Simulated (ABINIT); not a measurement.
Fe: band structure with AM05

The system is Fe.

```
Fe
1.0
    -1.44300    1.44300    1.44300
     1.44300   -1.44300    1.44300
     1.44300    1.44300   -1.44300
Fe
1
Cartesian
  0.0000 0.0000 0.0000
```

| Quantity | Value |
| --- | --- |
| Program | ABINIT 10.8.3 (patched build) |
| Task | band structure |
| Functional | AM05 |
| Potentials or basis | JTH PAW PBE v2.0 |
| Cutoff | 844 eV |
| k mesh | 13 × 13 × 13 |
| Occupations | fermi-dirac, width 0.05 eV |
| Spin | collinear spin, ferromagnetic start |
| Starting moments | [3.0] μB |
| Fine-grid cutoff | 1442.2 eV |

- Pressure: -18.0 GPa
- Band gap on the k mesh: none (metal or under the smearing width)
- Net moment: -2.34 μB per cell
- Site moments: Fe -2.38 μB
- Valence electrons inside the program's atomic spheres: Fe 14.37 (radii [1.1194] Å)

Levels at the corners of the path, in eV from the Fermi level:
Spin up:
```csv
point,band 5,band 6,band 7,band 8,band 9,band 10
Γ,-7.92,-0.07,-0.07,-0.07,1.67,1.67
H,-2.68,-2.68,2.47,2.47,2.47,9.76
N,-3.26,-1.28,0.60,1.59,1.91,2.75
Γ,-7.92,-0.07,-0.07,-0.07,1.67,1.67
P,-1.50,-1.50,-1.50,1.96,1.96,9.23
H,-2.68,-2.68,2.47,2.47,2.47,9.76
```
Spin down:
```csv
point,band 5,band 6,band 7,band 8,band 9,band 10,band 11,band 12,band 13,band 14
Γ,-8.24,-2.23,-2.23,-2.23,-0.99,-0.99,23.98,23.98,23.98,28.91
H,-4.50,-4.50,0.01,0.01,0.01,9.34,9.34,9.34,14.93,14.93
N,-4.67,-3.23,-0.97,-0.82,0.26,0.31,6.81,17.58,19.16,22.39
Γ,-8.24,-2.23,-2.23,-2.23,-0.99,-0.99,23.98,23.98,23.98,28.91
P,-3.12,-3.12,-3.12,-0.79,-0.79,8.10,8.10,8.10,10.09,37.42
H,-4.50,-4.50,0.01,0.01,0.01,9.34,9.34,9.34,14.93,14.93
```

Run time: 110 s on 1 thread of Arm Neoverse V2 (shared host), peak memory 0.13 GiB.

Caveat: the PAW data sets were made with another functional, which shifts forces and pressure a little.
